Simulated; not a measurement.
## CrN: experiment and calculation

**What was measured.**

From “Structural stability and thermodynamics of CrN magnetic phases from ab initio and experiment”, 2014, arxiv:1408.3201, for a bulk crystal of CrN at 300 K: lattice constant a 4.14 Å.

The results are compared with them further down.

All numbers below come from DFT PBE, scalar-relativistic, plane waves, PAW.

Settings: cutoff 420 eV, Γ-centred mesh 18×18×18 on the computed 2-atom cell, Gaussian smearing of 0.10 eV; collinear spin from starting moments 2.34 0 μB.

Relaxed structure, symmetry kept:

Space group Fm-3m (No. 225). a = 4.146 Å, b = 4.146 Å, c = 4.146 Å, α = 90.00°, β = 90.00°, γ = 90.00°
```json
{"atom": "Cr", "site": "4a", "symmetry": "m-3m", "x": "0.0000", "y": "0.0000", "z": "0.0000"}
{"atom": "N", "site": "4b", "symmetry": "m-3m", "x": "0.5000", "y": "0.0000", "z": "0.0000"}
```

```
Space group                                                       : Fm-3m (No. 225)
Volume per atom                                                   : 8.91 Å³
Formation energy from the elements' standard states (uncorrected) : -0.328 eV/atom
Kohn–Sham band gap                                                : none (metal)
Density of states at the Fermi level                              : 4.32 states/eV per cell
Löwdin character within 0.5 eV of the Fermi level                 : Cr 3d 77 %, N 2p 20 %
Bulk modulus                                                      : 197 GPa
Its pressure derivative                                           : 2.0
Bader charges (e)                                                 : Cr (1 in the cell) 1.49, N (1 in the cell) -1.49
Total moment                                                      : 2.47 μB per cell
Site moments (μB; atoms counted from 1 over the whole cell)       : Cr (atom 1) 2.13
```

Only this magnetic start was tried.

Measured lattice constant a of CrN: 4.14 Å (300 K; quoted in the paper above). This calculation gives 4.146 Å (+0.2 %). 2 values of this kind are on record (4.14 to 4.15 Å); this one was drawn at random. The measured value has few digits, which limits the comparison. The calculation is for 0 K without zero-point motion. The calculated magnetic order may not be the real one, and cell, gap and energy hang on it, so these differences aren't the functional's alone.

Timing: 11 of the runs behind this (inputs of 2 atoms) needed 4 to 35 s of wall time each (median 11 s), on one thread of Arm Neoverse V1 (where recorded). For example: PBE single point (7 runs), 9.7 to 12 s each; PBE cell relaxation, 35 s. Launch command of the longest: `dft run input.yaml --threads 1 --pin off --max-ram 2560MiB --backend cpu --events-out ev --progress --plain --runs-dir out`. This isn't a like-for-like benchmark. Some hosts were shared, and the program was a development build.
